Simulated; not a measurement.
Calculated quadrupolar parameters for Li6TeO6

The cell is a computed structure from the Materials Project (it need not be an observed phase).

Space group R-3:H (No. 148); a = 5.8195, c = 13.7140 Å, γ = 120.00°.

| site | Wyckoff | site symmetry | x | y | z |
| --- | --- | --- | --- | --- | --- |
| Li | 18f | 1 | 0.2801 | 0.9221 | 0.4369 |
| Te | 3a | -3. | 0.0000 | 0.0000 | 0.0000 |
| O | 18f | 1 | 0.3128 | 0.9311 | 0.5841 |

One atom of each set is listed; the run and its k-mesh use a cell of 13 atoms with edges of 5.67, 5.67, 5.67 Å.

Level of theory: DFT, PBE, plane waves and PAW, with spin–orbit coupling, 420 eV cutoff, Γ-centred 5×5×5 k-points, Fermi–Dirac smearing 0.02 eV.

V_zz is the principal component of the electric field gradient with the largest magnitude, η = (V_xx − V_yy)/V_zz and C_Q = eQV_zz/h.

7Li: I = 3/2, Q = -40.10 mb; ¹⁷O: I = 5/2, Q = -25.58 mb. Q values from Pyykkö, Mol. Phys. 116, 1328 (2018).

```json
{"site": "Li", "atoms": "6", "first shell": "4 O at 1.93–2.10 Å; also 1 O at 2.65 Å", "V_xx, V_yy, V_zz (10²¹ V/m²)": "0.031, 0.15, -0.18", "η": "0.65", "C_Q (MHz)": "0.173"}
{"site": "Te", "atoms": "1", "first shell": "6 O at 1.96 Å", "V_xx, V_yy, V_zz (10²¹ V/m²)": "-0.32, -0.32, 0.64", "η": "0.00", "C_Q (MHz)": "–"}
{"site": "O", "atoms": "6", "first shell": "4 Li at 1.93–2.10 Å, 1 Te at 1.96 Å; also 1 Li at 2.65 Å", "V_xx, V_yy, V_zz (10²¹ V/m²)": "-4.49, -6.53, 11.02", "η": "0.18", "C_Q (MHz)": "-6.82"}
```

An axis of threefold or higher order runs through Te, so V_zz lies along it and η is zero. At O V_zz points along its one bond to Te (within 1°).

Te has no stable isotope with a ground-state quadrupole moment in the table, so no C_Q is given.

With these PAW files V_zz is typically within 2 to 3 % of all-electron values, but misses above 10 % occur on Li.

The run behind this (13 atoms in its input) needed 1.7 min of wall time on one thread of Arm Neoverse V2. The command was `dft run input.yaml --threads 1 --pin off --max-ram 2560MiB --backend cpu --events-out ev --progress --plain --runs-dir out`. The host was shared with other jobs. The program was a development build.
